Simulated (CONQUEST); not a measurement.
A run of CONQUEST 1.3 is set up as follows.

The input Conquest_input:

```
IO.Title CdO
IO.Coordinates coords.dat
IO.FractionalAtomicCoords T
IO.Iprint 2
IO.Iprint_init 1
General.NumberOfSpecies 2
General.PseudopotentialType hamann
AtomMove.TypeOfRun static
AtomMove.FullStress T
Grid.GridCutoff 150
DM.SolutionMethod diagon
Diag.MPMesh T
Diag.GammaCentred T
Diag.MPMeshX 10
Diag.MPMeshY 10
Diag.MPMeshZ 7
Diag.kT 0.00183747
minE.SCTolerance 1e-6
SC.MaxIters 100
IO.AtomChargeOutput T
%block ChemicalSpeciesLabel
1 112.410 Cd
2 16.000 O
%endblock
```

File coords.dat:

```
    6.2789831016     0.0000000000     0.0000000000
    0.0000000000     6.2789831016     0.0000000000
    0.0000000000     0.0000000000     8.8798230596
4
  0.0000000000   0.0000000000   0.0000000000 1 T T T
  0.5000000000   0.5000000000   0.5000000000 1 T T T
  0.0000000000   0.0000000000   0.5000000000 2 T T T
  0.5000000000   0.5000000000   0.0000000000 2 T T T
```

Potentials or basis: PseudoDojo NC PBE, SZP, grid cutoff 150 Ha.

The run is started by

```console
$ Conquest
```

(1) What does it give for the pressure?

(2) Predict the Mulliken charges.

(3) Predict the band gap on the k mesh.

Answers

(1) 13.7 GPa.

(2) Cd +0.62; O -0.62 e.

(3) none (metal or under the smearing width).

Caveat: the atomic basis is small; the basis of atomic orbitals isn't converged, which shifts pressures, moduli and gaps; the run breaks the cell's symmetry a little.

Time and hardware: the PBE single point behind this took 46 s on one thread of Intel Xeon Platinum 8559C (Emerald Rapids). The host was shared, so the time is rough.
